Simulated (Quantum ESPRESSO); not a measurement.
# NiO2 (P6_3/mmc) in Quantum ESPRESSO: further runs

One crystal, NiO2, is run at these levels: PBEsol; tasks: single point, equation of state.

All numbers are computed with Quantum ESPRESSO 7.5; they aren't measurements. Logs are shortened: lines on timing, memory, paths and dates and some standing lists are left out, and cuts for length are marked.

### 1 Starting point

The structure is hexagonal, space group P6_3/mmc (No. 194). Conventional cell: a = 2.912 Å, b = 2.912 Å, c = 10.555 Å, α = 90.00°, β = 90.00°, γ = 120.00°. Ni (site symmetry -3m) has 6 O at 1.93 Å as nearest neighbours. Around O (site symmetry 3m) lie 3 Ni at 1.93 Å.

The cell comes from a database or a generator and needn't be the stable form of this composition.

### 2 Single point, PBEsol, collinear spin, ferromagnetic start, 12.15 Å³/atom

The input, pw.in:

```
&CONTROL
  calculation = 'scf'
  prefix = 'pwscf'
  outdir = './tmp'
  pseudo_dir = './pseudo'
  tstress = .true.
  disk_io = 'nowf'
/
&SYSTEM
  ibrav = 0
  nat = 6
  ntyp = 2
  ecutwfc = 45
  ecutrho = 360
  nbnd = 43
  occupations = 'smearing'
  smearing = 'fd'
  degauss = 0.00367493
  nspin = 2
  starting_magnetization(1) = 0.0556
  starting_magnetization(2) = 0
/
&ELECTRONS
  conv_thr = 1.2d-09
  electron_maxstep = 120
  mixing_beta = 0.3
/
ATOMIC_SPECIES
Ni    58.6934 ni_pbesol_v1.4.uspp.F.UPF
O     15.9990 o_pbesol_v1.2.uspp.F.UPF
CELL_PARAMETERS angstrom
   2.8527033862    0.0000000000    0.0000000000
  -1.4263516931    2.4705136019    0.0000000000
   0.0000000000    0.0000000000   10.3397958657
ATOMIC_POSITIONS crystal
Ni     0.0000000000    0.0000000000    0.5000000000
Ni     0.0000000000    0.0000000000    0.0000000000
O      0.3333333333    0.6666666667    0.5890790000
O      0.3333333333    0.6666666667    0.9109210000
O      0.6666666667    0.3333333333    0.4109210000
O      0.6666666667    0.3333333333    0.0890790000
K_POINTS automatic
10 10 3 0 0 0
```

Potentials or basis: GBRV 1.5 PBEsol.

Command:

```bash
$ OMP_NUM_THREADS=1 mpirun -n 2 pw.x -nk 2 -in pw.in > pw.out
```

pw.out:

```text
This program is part of the open-source Quantum ESPRESSO suite
     for quantum simulation of materials; please cite
[... 13 lines left out ...]
     --------------------
     sticks:   dense  smooth     PW     G-vecs:    dense   smooth      PW
     Sum         721     361    109                56675    20111    3383

     Using Slab Decomposition

     bravais-lattice index     =            0
     lattice parameter (alat)  =       5.3908  a.u.
     unit-cell volume          =     491.7591 (a.u.)^3
     number of atoms/cell      =            6
     number of atomic types    =            2
     number of electrons       =        60.00
     number of Kohn-Sham states=           43
     kinetic-energy cutoff     =      45.0000  Ry
     charge density cutoff     =     360.0000  Ry
     scf convergence threshold =      1.2E-09
     mixing beta               =       0.3000
     number of iterations used =            8  plain     mixing
     Exchange-correlation= SLA  PW   PSX  PSC
                           (   1   4  10   8   0   0   0)

     celldm(1)=   5.390828  celldm(2)=   0.000000  celldm(3)=   0.000000
     celldm(4)=   0.000000  celldm(5)=   0.000000  celldm(6)=   0.000000

     crystal axes: (cart. coord. in units of alat)
               a(1) = (   1.000000   0.000000   0.000000 )
               a(2) = (  -0.500000   0.866025   0.000000 )
               a(3) = (   0.000000   0.000000   3.624560 )

     reciprocal axes: (cart. coord. in units 2 pi/alat)
               b(1) = (  1.000000  0.577350 -0.000000 )
               b(2) = (  0.000000  1.154701  0.000000 )
               b(3) = (  0.000000 -0.000000  0.275896 )

     PseudoPot. # 1 for Ni read from file:
     ni_pbesol_v1.4.uspp.F.UPF
     Pseudo is Ultrasoft + core correction, Zval = 18.0
     Generated by new atomic code, or converted to UPF format
     Using radial grid of  865 points,  6 beta functions with:
                l(1) =   0
                l(2) =   0
                l(3) =   1
                l(4) =   1
                l(5) =   2
                l(6) =   2
     Q(r) pseudized with 10 coefficients,  rinner =    0.980   0.980   0.980
                                                       0.980   0.980

     PseudoPot. # 2 for O  read from file:
     o_pbesol_v1.2.uspp.F.UPF
     Pseudo is Ultrasoft + core correction, Zval =  6.0
     Generated by new atomic code, or converted to UPF format
     Using radial grid of  737 points,  5 beta functions with:
                l(1) =   0
                l(2) =   0
                l(3) =   1
                l(4) =   1
                l(5) =   2
     Q(r) pseudized with  8 coefficients,  rinner =    0.900   0.900   0.900
                                                       0.900   0.900

     atomic species   valence    mass     pseudopotential
     Ni               18.00    58.69340     Ni( 1.00)
     O                 6.00    15.99900     O ( 1.00)

     Starting magnetic structure
     atomic species   magnetization
     Ni              0.056
     O               0.000

     24 Sym. Ops., with inversion, found (12 have fractional translation)

   Cartesian axes

     site n.     atom                  positions (alat units)
         1        Ni     tau(   1) = (   0.0000000   0.0000000   1.8122802  )
         2        Ni     tau(   2) = (   0.0000000   0.0000000   0.0000000  )
         3        O      tau(   3) = (  -0.0000000   0.5773503   2.1351524  )
         4        O      tau(   4) = (  -0.0000000   0.5773503   3.3016882  )
         5        O      tau(   5) = (   0.5000000   0.2886751   1.4894080  )
         6        O      tau(   6) = (   0.5000000   0.2886751   0.3228722  )

     number of k points=    28  Fermi-Dirac smearing, width (Ry)=  0.0037
                       cart. coord. in units 2pi/alat
        k(    1) = (   0.0000000   0.0000000   0.0000000), wk =   0.0033333
        k(    2) = (   0.0000000   0.0000000   0.0919652), wk =   0.0066667
        k(    3) = (   0.0000000   0.1154701   0.0000000), wk =   0.0200000
        k(    4) = (   0.0000000   0.1154701   0.0919652), wk =   0.0400000
        k(    5) = (   0.0000000   0.2309401   0.0000000), wk =   0.0200000
        k(    6) = (   0.0000000   0.2309401   0.0919652), wk =   0.0400000
[... 20 lines left out ...]
        k(   27) = (   0.3000000   0.5196152   0.0000000), wk =   0.0200000
        k(   28) = (   0.3000000   0.5196152   0.0919652), wk =   0.0400000

     Dense  grid:    56675 G-vectors     FFT dimensions: (  36,  36, 120)

     Smooth grid:    20111 G-vectors     FFT dimensions: (  24,  24,  90)

     Check: negative core charge=   -0.000004
     Generating pointlists ...
     new r_m :   0.2729 (alat units)  1.4710 (a.u.) for type    1
     new r_m :   0.2729 (alat units)  1.4710 (a.u.) for type    2

     Initial potential from superposition of free atoms

     starting charge      56.0000, renormalised to      60.0000
[... 48 lines left out ...]
     7.0553   7.0657  15.8764  16.2201  17.6263  17.7550  18.4853  18.7388
    20.8623  21.2114  21.4993

          k = 0.0000-0.5774 0.0000 (  2516 PWs)   bands (ev):

   -98.8767 -98.8767 -59.5234 -59.5234 -59.4921 -59.4921 -59.1468 -59.1468
   -12.5441 -12.5197 -12.3989 -12.3735  -1.5340  -1.4774   0.2962   0.3046
     0.4005   0.5197   1.3374   1.4771   2.1476   2.1668   3.1624   3.2669
     3.2672   3.3869   3.4016   3.4401   3.9347   3.9809   6.3938   6.5695
     7.0878   7.1096  16.4676  17.1396  17.6290  17.7766  17.8941  18.0858
    21.0340  21.1082  21.4701

          k = 0.0000-0.5774 0.0920 (  2518 PWs)   bands (ev):

   -98.8767 -98.8767 -59.5234 -59.5234 -59.4921 -59.4921 -59.1468 -59.1468
   -12.5388 -12.5267 -12.3917 -12.3792  -1.5201  -1.4918   0.2983   0.3025
     0.4278   0.4870   1.3741   1.4435   2.1524   2.1620   3.2252   3.2670
     3.2672   3.3500   3.4017   3.4074   3.9502   3.9724   6.4385   6.5263
     7.0933   7.1042  16.6695  17.1702  17.2747  17.4702  18.1793  18.1874
    21.0710  21.2990  21.5688

          k = 0.1000 0.1732 0.0000 (  2501 PWs)   bands (ev):

   -98.8793 -98.8793 -59.4929 -59.4929 -59.4850 -59.4850 -59.1511 -59.1511
   -13.9877 -13.9609 -11.9925 -11.9467  -0.6386  -0.5738  -0.2669  -0.2616
     0.0070   0.2678   1.9424   1.9779   2.1724   2.1819   3.6242   3.6376
     3.9188   4.1589   4.2444   4.4916   4.7474   4.9206   6.4474   6.5147
     6.9341   6.9723  13.2226  14.4367  15.2390  16.8725  18.1818  18.4941
    21.8386  21.9759  23.7355
[... 129 lines left out ...]
   -98.8763 -98.8763 -59.5144 -59.5144 -59.5066 -59.5066 -59.1462 -59.1462
   -12.4557 -12.4442 -12.2933 -12.2814  -0.5981  -0.5776  -0.4890  -0.4633
     0.1285   0.1491   1.5371   1.5766   1.7000   1.7575   2.4412   2.4850
     3.2574   3.2604   4.0378   4.0801   4.3499   4.3929   6.3989   6.4185
     6.4691   6.4879  17.8634  18.0032  18.8626  18.9666  19.2698  19.5744
    20.1119  20.3297  21.2129

 ------ SPIN DOWN ----------

          k = 0.0000 0.0000 0.0000 (  2501 PWs)   bands (ev):

   -98.8803 -98.8803 -59.4821 -59.4821 -59.4821 -59.4821 -59.1527 -59.1527
   -14.3493 -14.3218 -11.9595 -11.9061  -0.4862  -0.4862  -0.4824  -0.4824
    -0.3521  -0.0518   2.9504   2.9504   2.9510   2.9510   3.3640   3.8559
     3.8559   3.8720   3.8720   3.9939   4.7360   4.9027   7.1893   7.1893
     7.2033   7.2033  12.0794  13.8485  14.0531  15.6850  17.3412  17.8223
    23.9185  23.9185  24.0817

          k = 0.0000 0.0000 0.0920 (  2490 PWs)   bands (ev):
[... 73 lines left out ...]
   -98.8770 -98.8770 -59.5195 -59.5195 -59.4912 -59.4912 -59.1474 -59.1474
   -12.8746 -12.8625 -12.2064 -12.1921  -1.2457  -1.2148   0.1924   0.2443
     0.2533   0.2572   1.3957   1.4873   2.0205   2.0279   3.1654   3.2318
     3.5406   3.5431   3.6903   3.7217   4.1185   4.1819   6.2985   6.3996
     7.0552   7.0657  15.8764  16.2201  17.6263  17.7550  18.4853  18.7389
    20.8624  21.2115  21.4992

          k = 0.0000-0.5774 0.0000 (  2516 PWs)   bands (ev):

   -98.8767 -98.8767 -59.5235 -59.5235 -59.4921 -59.4921 -59.1468 -59.1468
   -12.5442 -12.5198 -12.3990 -12.3736  -1.5340  -1.4774   0.2962   0.3046
     0.4005   0.5196   1.3373   1.4771   2.1475   2.1668   3.1624   3.2669
     3.2672   3.3869   3.4016   3.4401   3.9347   3.9808   6.3938   6.5694
     7.0878   7.1096  16.4676  17.1397  17.6290  17.7766  17.8941  18.0859
    21.0341  21.1082  21.4702

          k = 0.0000-0.5774 0.0920 (  2518 PWs)   bands (ev):

   -98.8767 -98.8767 -59.5235 -59.5235 -59.4921 -59.4921 -59.1468 -59.1468
   -12.5388 -12.5267 -12.3918 -12.3792  -1.5200  -1.4918   0.2983   0.3025
     0.4278   0.4870   1.3741   1.4435   2.1523   2.1620   3.2251   3.2670
     3.2672   3.3499   3.4017   3.4073   3.9502   3.9724   6.4384   6.5262
     7.0932   7.1041  16.6696  17.1703  17.2748  17.4702  18.1794  18.1875
    21.0710  21.2990  21.5688

          k = 0.1000 0.1732 0.0000 (  2501 PWs)   bands (ev):

   -98.8793 -98.8793 -59.4929 -59.4929 -59.4851 -59.4851 -59.1511 -59.1511
   -13.9877 -13.9609 -11.9925 -11.9467  -0.6386  -0.5738  -0.2669  -0.2616
     0.0069   0.2678   1.9424   1.9779   2.1724   2.1819   3.6242   3.6376
     3.9187   4.1589   4.2443   4.4915   4.7474   4.9205   6.4474   6.5147
     6.9341   6.9723  13.2226  14.4367  15.2390  16.8725  18.1818  18.4942
    21.8387  21.9760  23.7355
[... 129 lines left out ...]
   -98.8763 -98.8763 -59.5145 -59.5145 -59.5066 -59.5066 -59.1462 -59.1462
   -12.4558 -12.4443 -12.2934 -12.2814  -0.5981  -0.5776  -0.4890  -0.4633
     0.1285   0.1491   1.5371   1.5766   1.6999   1.7575   2.4412   2.4850
     3.2574   3.2604   4.0378   4.0800   4.3499   4.3929   6.3989   6.4185
     6.4691   6.4879  17.8634  18.0032  18.8626  18.9667  19.2698  19.5744
    20.1120  20.3298  21.2129

     the Fermi energy is     5.4844 ev

!    total energy              =    -814.82861595 Ry
     estimated scf accuracy    <          9.5E-10 Ry
     smearing contrib. (-TS)   =      -0.00000044 Ry
     internal energy E=F+TS    =    -814.82861552 Ry

     The total energy is F=E-TS. E is the sum of the following terms:
     one-electron contribution =    -840.70128353 Ry
     hartree contribution      =     440.62203259 Ry
     xc contribution           =     -98.39031632 Ry
     ewald contribution        =    -316.35904826 Ry

     total magnetization       =    -0.00 Bohr mag/cell
     absolute magnetization    =     0.00 Bohr mag/cell

     convergence has been achieved in  16 iterations

     Computing stress (Cartesian axis) and pressure

          total   stress  (Ry/bohr**3)                   (kbar)     P=      -71.95
  -0.00065472   0.00000000  -0.00000000          -96.31        0.00       -0.00
   0.00000000  -0.00065472   0.00000000            0.00      -96.31        0.00
   0.00000000   0.00000000  -0.00015781            0.00        0.00      -23.21

=------------------------------------------------------------------------------=
   JOB DONE.
=------------------------------------------------------------------------------=
```

Wall time 48 s (2 MPI ranks of Intel Xeon 6975P-C (Granite Rapids), shared host); peak memory 0.44 GiB.

Results:

- Free energy: -11086.3081 eV
- Pressure: -7.2 GPa
- Band gap on the k mesh: 1.01 eV, indirect (least direct gap 1.34 eV)
- Net moment: 0.00 μB per cell
- Absolute moment: 0.00 μB per cell
- Valence electrons inside the program's atomic spheres: Ni 15.10; O 5.10

Caveat: an odd mesh through Γ misses points on the zone boundary, where band edges often lie.

### 3 Single point, PBEsol, collinear spin, ferromagnetic start, 12.40 Å³/atom

Changes to pw.in since step 2:

```diff
@@ -31,5 +31,5 @@
 CELL_PARAMETERS angstrom
-   2.8527033862    0.0000000000    0.0000000000
-  -1.4263516931    2.4705136019    0.0000000000
-   0.0000000000    0.0000000000   10.3397958657
+   2.8727935086    0.0000000000    0.0000000000
+  -1.4363967543    2.4879121583    0.0000000000
+   0.0000000000    0.0000000000   10.4126137287
 ATOMIC_POSITIONS crystal
```

Potentials or basis: GBRV 1.5 PBEsol.

Command:

```bash
$ OMP_NUM_THREADS=1 mpirun -n 2 pw.x -nk 2 -in pw.in > pw.out
```

Wall time 53 s (2 MPI ranks of Intel Xeon 6975P-C (Granite Rapids), shared host); peak memory 0.44 GiB.

It converged, with:

```
Free energy                                           : -11086.2257 eV
Pressure                                              : -10.2 GPa
Band gap on the k mesh                                : 0.99 eV, indirect (least direct gap 1.31 eV)
Net moment                                            : 0.00 μB per cell
Absolute moment                                       : 0.00 μB per cell
Valence electrons inside the program's atomic spheres : Ni 15.13; O 5.11
```

Caveat: an odd mesh through Γ misses points on the zone boundary, where band edges often lie.

### 4 Single point, PBEsol, collinear spin, ferromagnetic start, 12.66 Å³/atom

Changes to pw.in since step 3:

```diff
@@ -31,5 +31,5 @@
 CELL_PARAMETERS angstrom
-   2.8727935086    0.0000000000    0.0000000000
-  -1.4363967543    2.4879121583    0.0000000000
-   0.0000000000    0.0000000000   10.4126137287
+   2.8926065037    0.0000000000    0.0000000000
+  -1.4463032519    2.5050707154    0.0000000000
+   0.0000000000    0.0000000000   10.4844271272
 ATOMIC_POSITIONS crystal
```

Command:

```bash
$ OMP_NUM_THREADS=1 mpirun -n 2 pw.x -nk 2 -in pw.in > pw.out
```

It took 59 s on 2 MPI ranks of Intel Xeon 6975P-C (Granite Rapids), shared host; peak memory 0.44 GiB.

Results (log left out):

```
Free energy                                           : -11086.1168 eV
Pressure                                              : -12.7 GPa
Band gap on the k mesh                                : 0.97 eV, indirect (least direct gap 1.27 eV)
Net moment                                            : 0.00 μB per cell
Absolute moment                                       : 0.00 μB per cell
Valence electrons inside the program's atomic spheres : Ni 15.16; O 5.13
```

Caveat: an odd mesh through Γ misses points on the zone boundary, where band edges often lie.

### 5 Single point, PBEsol, collinear spin, ferromagnetic start, 12.92 Å³/atom

Changes to pw.in since step 4:

```diff
@@ -31,5 +31,5 @@
 CELL_PARAMETERS angstrom
-   2.8926065037    0.0000000000    0.0000000000
-  -1.4463032519    2.5050707154    0.0000000000
-   0.0000000000    0.0000000000   10.4844271272
+   2.9121517351    0.0000000000    0.0000000000
+  -1.4560758676    2.5219973823    0.0000000000
+   0.0000000000    0.0000000000   10.5552700000
 ATOMIC_POSITIONS crystal
```

Command:

```bash
$ OMP_NUM_THREADS=1 mpirun -n 2 pw.x -nk 2 -in pw.in > pw.out
```

Wall time 63 s (2 MPI ranks of Intel Xeon 6975P-C (Granite Rapids), shared host); peak memory 0.44 GiB.

The run converged. Its results:

| Property | Result |
| --- | --- |
| Free energy | -11085.9846 eV |
| Pressure | -14.9 GPa |
| Band gap on the k mesh | 0.95 eV, indirect (least direct gap 1.24 eV) |
| Net moment | 0.00 μB per cell |
| Absolute moment | 0.00 μB per cell |
| Valence electrons inside the program's atomic spheres | Ni 15.19; O 5.15 |

Caveat: an odd mesh through Γ misses points on the zone boundary, where band edges often lie.

### 6 Single point, PBEsol, collinear spin, ferromagnetic start, 13.18 Å³/atom

Changes to pw.in since step 5:

```diff
@@ -31,5 +31,5 @@
 CELL_PARAMETERS angstrom
-   2.9121517351    0.0000000000    0.0000000000
-  -1.4560758676    2.5219973823    0.0000000000
-   0.0000000000    0.0000000000   10.5552700000
+   2.9314380702    0.0000000000    0.0000000000
+  -1.4657190352    2.5386998385    0.0000000000
+   0.0000000000    0.0000000000   10.6251744875
 ATOMIC_POSITIONS crystal
```

Potentials or basis: GBRV 1.5 PBEsol.

Command:

```bash
$ OMP_NUM_THREADS=1 mpirun -n 2 pw.x -nk 2 -in pw.in > pw.out
```

Run time: 58 s. Hardware: 2 MPI ranks of Intel Xeon 6975P-C (Granite Rapids), shared host; peak memory 0.46 GiB.

It converged, with:

```
Free energy                                           : -11085.8316 eV
Pressure                                              : -17.0 GPa
Band gap on the k mesh                                : 0.93 eV, indirect (least direct gap 1.21 eV)
Net moment                                            : 0.00 μB per cell
Absolute moment                                       : 0.00 μB per cell
Valence electrons inside the program's atomic spheres : Ni 15.22; O 5.17
```

Caveat: an odd mesh through Γ misses points on the zone boundary, where band edges often lie.

### 7 Single point, PBEsol, collinear spin, ferromagnetic start, 13.44 Å³/atom

Changes to pw.in since step 6:

```diff
@@ -31,5 +31,5 @@
 CELL_PARAMETERS angstrom
-   2.9314380702    0.0000000000    0.0000000000
-  -1.4657190352    2.5386998385    0.0000000000
-   0.0000000000    0.0000000000   10.6251744875
+   2.9504739158    0.0000000000    0.0000000000
+  -1.4752369579    2.5551853643    0.0000000000
+   0.0000000000    0.0000000000   10.6941710604
 ATOMIC_POSITIONS crystal
```

Command:

```bash
$ OMP_NUM_THREADS=1 mpirun -n 2 pw.x -nk 2 -in pw.in > pw.out
```

It took 57 s on 2 MPI ranks of Intel Xeon 6975P-C (Granite Rapids), shared host; peak memory 0.46 GiB.

Results (log left out):

```yaml
Free_energy: -11085.6603 eV
Pressure: -18.7 GPa
Band_gap_on_the_k_mesh: 0.91 eV, indirect (least direct gap 1.18 eV)
Net_moment: 0.00 μB per cell
Absolute_moment: 0.00 μB per cell
Valence_electrons_inside_the_program's_atomic_spheres: Ni 15.25; O 5.18
```

Caveat: an odd mesh through Γ misses points on the zone boundary, where band edges often lie.

### 8 Single point, PBEsol, collinear spin, ferromagnetic start, 13.70 Å³/atom

Changes to pw.in since step 7:

```diff
@@ -31,5 +31,5 @@
 CELL_PARAMETERS angstrom
-   2.9504739158    0.0000000000    0.0000000000
-  -1.4752369579    2.5551853643    0.0000000000
-   0.0000000000    0.0000000000   10.6941710604
+   2.9692672499    0.0000000000    0.0000000000
+  -1.4846336250    2.5714608691    0.0000000000
+   0.0000000000    0.0000000000   10.7622886361
 ATOMIC_POSITIONS crystal
```

Command:

```bash
$ OMP_NUM_THREADS=1 mpirun -n 2 pw.x -nk 2 -in pw.in > pw.out
```

Wall time 57 s (2 MPI ranks of Intel Xeon 6975P-C (Granite Rapids), shared host); peak memory 0.48 GiB.

It converged, with:

```
Free energy                                           : -11085.4732 eV
Pressure                                              : -20.3 GPa
Band gap on the k mesh                                : 0.89 eV, indirect (least direct gap 1.16 eV)
Net moment                                            : 0.00 μB per cell
Absolute moment                                       : 0.00 μB per cell
Valence electrons inside the program's atomic spheres : Ni 15.28; O 5.20
```

Caveat: an odd mesh through Γ misses points on the zone boundary, where band edges often lie.

### 9 Equation of state, PBEsol, collinear spin, ferromagnetic start

Potentials or basis: GBRV 1.5 PBEsol.

No new run: the results of the series are fitted here.

What came out:

```yaml
Equilibrium_volume: "11.63 Å³/atom (rough: see the caveat)"
Bulk_modulus_at_fixed_shape_and_positions: 179 GPa (rough)
```

Energy against volume, from the lowest point:
```
volume (Å³/atom)  energy (meV/atom)
          12.145               0.00
          12.404              13.73
          12.662              31.88
          12.920              53.92
          13.179              79.41
          13.437             107.97
          13.696             139.15
```

Caveat: the minimum lies near or beyond the end of the volumes run; the cell was scaled at fixed shape and fractional positions, which overstates the stiffness of a crystal with free parameters, most of all of layers and chains.
